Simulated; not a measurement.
# CaCl2 (Hydrophilite) (Pnnm): notebook, part 2 of 2

## Step 3: Band structure, LDA

input.yaml

```yaml
crystal:
  lattice:
    - [6.24, 0.0, 0.0]
    - [0.0, 6.43, 0.0]
    - [0.0, 0.0, 4.2]
  atoms:
    - { symbol: Ca, position: [0.5, 0.5, 0.5] }
    - { symbol: Ca, position: [0.0, 0.0, 0.0] }
    - { symbol: Cl, position: [0.225, 0.825, 0.5] }
    - { symbol: Cl, position: [0.775, 0.175, 0.5] }
    - { symbol: Cl, position: [0.725, 0.675, 0.0] }
    - { symbol: Cl, position: [0.275, 0.325, 0.0] }
hamiltonian:
  xc: lda
  pseudopotentials: { kind: paw }
kpoints:
  mp_grid: { grid: [5, 4, 6] }
  band_path:
    path:
      - [[0.0, 0.0, 0.0], [0.0, 0.0, 0.5], [0.5, 0.0, 0.5], [0.5, 0.0, 0.0], [0.0, 0.0, 0.0], [0.0, 0.5, 0.0], [0.0, 0.5, 0.5], [0.5, 0.5, 0.5], [0.5, 0.5, 0.0], [0.0, 0.5, 0.0]]
      - [[0.5, 0.0, 0.0], [0.5, 0.5, 0.0]]
      - [[0.0, 0.5, 0.5], [0.0, 0.0, 0.5]]
      - [[0.5, 0.0, 0.5], [0.5, 0.5, 0.5]]
    npoints: 14
scf:
  occupations: { method: fermi_dirac, width: 0.05 }
  n_extra_bands: 15
output:
  forces: true
  stress: true
  eigenvalues: true
  fatbands: true
```

Potentials or basis: built-in PAW.

On the command line:

```sh
dft run input.yaml --threads 2 --pin off --max-ram 5632MiB --backend cpu --events-out ev --progress --plain --runs-dir out
```

Output:

```text
Warning: RAYON_NUM_THREADS=2 ignored (pool sized by the plan → 2); use --threads N
scf.n_extra_bands = 15 over 24 filled bands (N_el = 48.0): the run solves 39 bands
Engine: dft, x86_64-unknown-linux-gnu
Pseudopotentials: kind: paw
Pseudopotential: Ca, paw, valence charge 10, recommended cutoff 420 eV (normal), Ca.paw
Pseudopotential: Cl, paw, valence charge 7, recommended cutoff 420 eV (normal), Cl.paw
Functional definition: SPW92
  exchange = slater_x
  correlation = pw_c
Crystal: 6 atoms, lattice volume = 168.517 Å³
Basis set: ecut = 420 eV, 3295 PW (Γ)
Bands: 39, of which v1, the nominal top of the filled ones, is band 24 counted from 1 (23 counted from 0)
Symmetry: 8 space group operations
Space group: Pnnm (ITA 58), of the structure as read, at distance tolerance 5.5e-5 Å
[... 36 lines left out ...]
  E_paw        = -4133.498360  (= ΣΔE_a)
  E_vpaw       = -124.679777  (= ΣTr[D̂ρ^β])
  E_aug_tail   = 0.000385  (compensation charges beyond the density's cutoff)
  E_ewald      = -2489.959095
  E_core_change = 1.328298  (= ΣΔE_core)
  E_smearing   = -0.000000  (= −TS)
  E_closure    = -0.000000  (closes the sum)
  Σ components = -7735.897556   (vs F -7735.897556, Δ=0.00e0)
--- Forces (eV/Å), atoms counted from 1 ---
  atom   1  Ca     0.00000000     0.00000000     0.00000000
  atom   2  Ca     0.00000000     0.00000000     0.00000000
  atom   3  Cl    -0.17449628     0.12682401     0.00000000
  atom   4  Cl     0.17449628    -0.12682401     0.00000000
  atom   5  Cl    -0.17449628    -0.12682401     0.00000000
  atom   6  Cl     0.17449628     0.12682401     0.00000000
  max |Σ_I F_I| component: 2.78e-17 eV/Å
--- Stress (GPa, compression-positive) ---
       -2.486256       0.000000       0.000000
        0.000000      -2.249016       0.000000
        0.000000       0.000000      -3.472680
  P = ⅓ Tr σ = -2.7360 GPa (-27.360 kbar)
--- Band table (eV; the first three rows and the last of 36) ---
  k-point 0: bands = ["-36.5354", "-36.5339", "-17.8577", "-17.8560", "-17.8055", "-17.8041", "-17.7894", "-17.7827", "-11.5434", "-11.1328", "-11.0129", "-11.0006", "-1.3107", "-0.3345", "-0.3344", "0.0325", "0.2732", "0.2803", "0.3091", "0.3401", "1.0556", "1.3260", "1.3380", "1.4735", "6.5836", "6.6530", "7.2149", "7.5115", "7.6394", "7.6758", "8.1844", "8.7747", "8.7890", "9.0718", "9.4367", "9.4386", "10.2177", "11.1415", "11.7084"]
  k-point 1: bands = ["-36.5346", "-36.5333", "-17.8505", "-17.8484", "-17.8109", "-17.8056", "-17.8048", "-17.8030", "-11.4723", "-11.1136", "-11.0277", "-11.0171", "-1.1765", "-0.3040", "-0.2148", "-0.0741", "0.0736", "0.1374", "0.3973", "0.4872", "0.6868", "1.2123", "1.2349", "1.3714", "6.9083", "7.2188", "7.3919", "7.4033", "7.5540", "7.6069", "8.2994", "8.6836", "9.0867", "9.1069", "9.7978", "9.8411", "10.0582", "11.0092", "11.7230"]
  k-point 2: bands = ["-36.5330", "-36.5323", "-17.8533", "-17.8507", "-17.8356", "-17.8332", "-17.8034", "-17.8012", "-11.3079", "-11.0969", "-11.0570", "-11.0508", "-0.8454", "-0.2896", "-0.2679", "-0.1102", "0.0307", "0.0616", "0.1329", "0.4687", "0.4889", "1.0109", "1.0127", "1.0618", "7.4512", "7.4856", "7.5119", "7.6155", "7.9329", "8.0824", "8.2688", "8.8382", "9.0599", "9.1019", "9.5050", "10.9094", "11.1071", "11.2022", "11.3819"]
  k-point 35: bands = ["-36.5320", "-36.5320", "-17.8748", "-17.8748", "-17.8257", "-17.8257", "-17.8018", "-17.8018", "-11.1277", "-11.1277", "-11.0963", "-11.0963", "-0.9260", "-0.9260", "-0.4790", "-0.4790", "0.2383", "0.2383", "0.4036", "0.4036", "1.0442", "1.0442", "1.1675", "1.1675", "7.2869", "7.2869", "7.6582", "7.6582", "8.2120", "8.2120", "8.7546", "8.7546", "8.9174", "8.9174", "9.6397", "9.6397", "9.8607", "9.8607", "12.1332"]
```

Run time: 69 s. Hardware: 2 threads of Intel Xeon at 2.50GHz (Skylake/Cascade Lake), shared host; peak memory 0.74 GiB.

Results:

```
Free energy             : -7735.8976 eV
Pressure                : -2.7 GPa
Largest force           : 0.216 eV/Å
Band gap on the k mesh  : 5.11 eV, direct
Band gap along the path : 5.11 eV, direct
```

Forces on the atoms (eV/Å):
```
Ca   0.000  0.000  0.000
Ca   0.000  0.000  0.000
Cl  -0.174  0.127  0.000
Cl   0.174 -0.127  0.000
Cl  -0.174 -0.127  0.000
Cl   0.174  0.127  0.000
```

Levels at the corners of the path, in eV from the valence-band top:
```
point  band 22  band 23  band 24  band 25  band 26  band 27
    Γ    -0.15    -0.14     0.00     5.11     5.18     5.74
    X    -0.87    -0.54    -0.54     6.18     6.18     6.21
    S    -0.74    -0.33    -0.33     5.62     5.62     6.45
    Y    -0.74    -0.16    -0.16     5.58     5.58     6.39
    Γ    -0.15    -0.14     0.00     5.11     5.18     5.74
    Z    -0.78    -0.27    -0.27     5.53     5.53     6.37
    U    -0.54    -0.49    -0.49     5.35     5.35     6.44
    R    -0.41    -0.30    -0.30     6.00     6.00     6.02
    T    -0.62    -0.57    -0.57     5.45     5.45     6.18
    Z    -0.78    -0.27    -0.27     5.53     5.53     6.37
    Y    -0.74    -0.16    -0.16     5.58     5.58     6.39
    T    -0.62    -0.57    -0.57     5.45     5.45     6.18
    U    -0.54    -0.49    -0.49     5.35     5.35     6.44
    X    -0.87    -0.54    -0.54     6.18     6.18     6.21
    S    -0.74    -0.33    -0.33     5.62     5.62     6.45
    R    -0.41    -0.30    -0.30     6.00     6.00     6.02
```

Caveat: the PAW data sets come from PBE, with cores solved anew for the run's functional, which leaves a small shift of forces and pressure.

## Step 4: Band structure, PBE

Changes to input.yaml since step 3:

```diff
@@ -13,3 +13,3 @@
 hamiltonian:
-  xc: lda
+  xc: pbe
   pseudopotentials: { kind: paw }
@@ -31,2 +31,2 @@
   eigenvalues: true
-  fatbands: true
+  fatbands: false
```

On the command line:

```sh
dft run input.yaml --threads 2 --pin off --max-ram 5632MiB --backend cpu --events-out ev --progress --plain --runs-dir out
```

Run time: 53 s. Hardware: 2 threads of Intel Xeon at 2.50GHz (Skylake/Cascade Lake), shared host; peak memory 0.75 GiB.

Results (log left out):

```
Free energy             : -7966.1671 eV
Pressure                : 0.8 GPa
Largest force           : 0.168 eV/Å
Band gap on the k mesh  : 5.40 eV, direct
Band gap along the path : 5.39 eV, direct
```

Forces on the atoms (eV/Å):
```
Ca   0.000  0.000  0.000
Ca   0.000  0.000  0.000
Cl  -0.114  0.124  0.000
Cl   0.114 -0.124  0.000
Cl  -0.114 -0.124  0.000
Cl   0.114  0.124  0.000
```

Stress tensor (GPa, compression positive):
```
0.96 0.00 0.00
0.00 1.26 0.00
0.00 0.00 0.26
```

Levels at the corners of the path, in eV from the valence-band top:
```tsv
point	band 22	band 23	band 24	band 25	band 26	band 27
Γ	-0.15	-0.14	0.00	5.39	5.59	6.01
X	-0.83	-0.52	-0.52	6.41	6.41	6.43
S	-0.71	-0.32	-0.32	5.87	5.87	6.66
Y	-0.73	-0.15	-0.15	5.85	5.85	6.61
Γ	-0.15	-0.14	0.00	5.39	5.59	6.01
Z	-0.77	-0.26	-0.26	5.80	5.80	6.62
U	-0.52	-0.46	-0.46	5.63	5.63	6.67
R	-0.40	-0.29	-0.29	6.24	6.24	6.26
T	-0.60	-0.54	-0.54	5.69	5.69	6.39
Z	-0.77	-0.26	-0.26	5.80	5.80	6.62
Y	-0.73	-0.15	-0.15	5.85	5.85	6.61
T	-0.60	-0.54	-0.54	5.69	5.69	6.39
U	-0.52	-0.46	-0.46	5.63	5.63	6.67
X	-0.83	-0.52	-0.52	6.41	6.41	6.43
S	-0.71	-0.32	-0.32	5.87	5.87	6.66
R	-0.40	-0.29	-0.29	6.24	6.24	6.26
```

Expect the measured gap to be larger: semilocal functionals such as PBE lack the derivative discontinuity.

## Step 5: Band structure, PBEsol

Changes to input.yaml since step 4:

```diff
@@ -13,3 +13,3 @@
 hamiltonian:
-  xc: pbe
+  xc: pbesol
   pseudopotentials: { kind: paw }
```

On the command line:

```sh
dft run input.yaml --threads 2 --pin off --max-ram 5632MiB --backend cpu --events-out ev --progress --plain --runs-dir out
```

Wall time 47 s (2 threads of Intel Xeon at 2.50GHz (Skylake/Cascade Lake), shared host); peak memory 0.75 GiB.

Results (log left out):

* Free energy: -7845.0761 eV
* Pressure: -0.9 GPa
* Largest force: 0.197 eV/Å
* Band gap on the k mesh: 5.29 eV, direct
* Band gap along the path: 5.29 eV, direct

Forces in eV/Å, atoms in the order of the input:
```
Ca   0.000  0.000  0.000
Ca   0.000  0.000  0.000
Cl  -0.149  0.129  0.000
Cl   0.149 -0.129  0.000
Cl  -0.149 -0.129  0.000
Cl   0.149  0.129  0.000
```

Stress tensor (GPa, compression positive):
```
-0.72  0.00  0.00
 0.00 -0.46  0.00
 0.00  0.00 -1.55
```

Levels at the corners of the path, in eV from the valence-band top:
```tsv
point	band 21	band 22	band 23	band 24	band 25	band 26	band 27	band 28
Γ	-0.42	-0.15	-0.14	0.00	5.29	5.43	5.89	6.19
X	-0.85	-0.85	-0.53	-0.53	6.34	6.34	6.35	6.35
S	-0.73	-0.73	-0.33	-0.33	5.78	5.78	6.60	6.60
Y	-0.74	-0.74	-0.16	-0.16	5.76	5.76	6.55	6.55
Γ	-0.42	-0.15	-0.14	0.00	5.29	5.43	5.89	6.19
Z	-0.78	-0.78	-0.27	-0.27	5.71	5.71	6.53	6.53
U	-0.53	-0.53	-0.48	-0.48	5.52	5.52	6.60	6.60
R	-0.40	-0.40	-0.29	-0.29	6.17	6.17	6.17	6.17
T	-0.61	-0.61	-0.55	-0.55	5.61	5.61	6.33	6.33
Z	-0.78	-0.78	-0.27	-0.27	5.71	5.71	6.53	6.53
Y	-0.74	-0.74	-0.16	-0.16	5.76	5.76	6.55	6.55
T	-0.61	-0.61	-0.55	-0.55	5.61	5.61	6.33	6.33
U	-0.53	-0.53	-0.48	-0.48	5.52	5.52	6.60	6.60
X	-0.85	-0.85	-0.53	-0.53	6.34	6.34	6.35	6.35
S	-0.73	-0.73	-0.33	-0.33	5.78	5.78	6.60	6.60
R	-0.40	-0.40	-0.29	-0.29	6.17	6.17	6.17	6.17
```

Caveat: the PAW data sets come from PBE, with cores solved anew for the run's functional, which leaves a small shift of forces and pressure.

## Step 6: Overview

| level | cutoff (eV) | gap on the mesh (eV) | pressure (GPa) | largest force (eV/Å) |
| --- | --- | --- | --- | --- |
| r2SCAN | 500 | 5.97 | 0.0 | 0.17 |
| LDA | 420 | 5.11 | -2.7 | 0.22 |
| PBE | 420 | 5.40 | 0.8 | 0.17 |
| PBEsol | 420 | 5.29 | -0.9 | 0.20 |

Alike in all rows: task band structure; potentials or basis built-in PAW; no spin polarisation; cell as given; k mesh 5 × 4 × 6; smearing fermi-dirac 0.05 eV.

On the cell as given the gap runs from 5.11 eV (LDA) to 5.97 eV (r2SCAN). The pressure there spans -2.7 GPa (LDA) to 0.8 GPa (PBE); a positive pressure means that this level wants a larger cell, a negative one a smaller.

Caveats: the PAW data sets come from PBE, with cores solved anew for the run's functional, which leaves a small shift of forces and pressure (some runs).

Absolute energies hang on the potentials; compare differences alone.
